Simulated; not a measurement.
**Lattice vibrations of TaAl3 at Γ at 15 GPa**

Level of theory: DFT PBEsol, scalar-relativistic, plane waves, PAW. Cutoff 420 eV, 16×16×16 k-points (Γ-centred), Fermi-Dirac smearing of 0.15 eV. No spin polarisation. Phonons by linear response, acoustic sum rule imposed.

The cell, relaxed at 15 GPa:
```
CELL_PARAMETERS angstrom
-1.85896 1.85896 4.12214
1.85896 -1.85896 4.12214
1.85896 1.85896 -4.12214
ATOMIC_POSITIONS crystal
Ta 0.50000 0.50000 0.00000
Al 0.00000 0.00000 0.00000
Al 0.75000 0.25000 0.50000
Al 0.25000 0.75000 0.50000
```

In a metal, frequencies and elastic constants depend on the k mesh and the smearing, soft modes and shear constants most. Spin–orbit coupling is left out, which can shift energies with elements as heavy as these. Other phases may be more stable at this pressure.

Q: Is this structure stable against zone-centre distortions?

A: Yes, at Γ: no optical mode is imaginary. Strains and other wave vectors aren't tested by this run.

Q: List the optical modes at Γ (i marks imaginary ones).

A:
```csv
frequency (meV),degeneracy
23.0,1
29.9,2
40.9,1
45.9,1
47.7,2
51.1,2
```

Cost: a run of the PBEsol phonon calculation behind this needed 7 min (wall time) on one thread of Arm Neoverse V1, with a peak memory of 1.9 GiB. Launch command: `dft run input.yaml --threads 1 --pin off --max-ram 3072MiB --backend cpu --events-out ev --progress --plain --runs-dir out`. The host was shared, and the program was a development build.
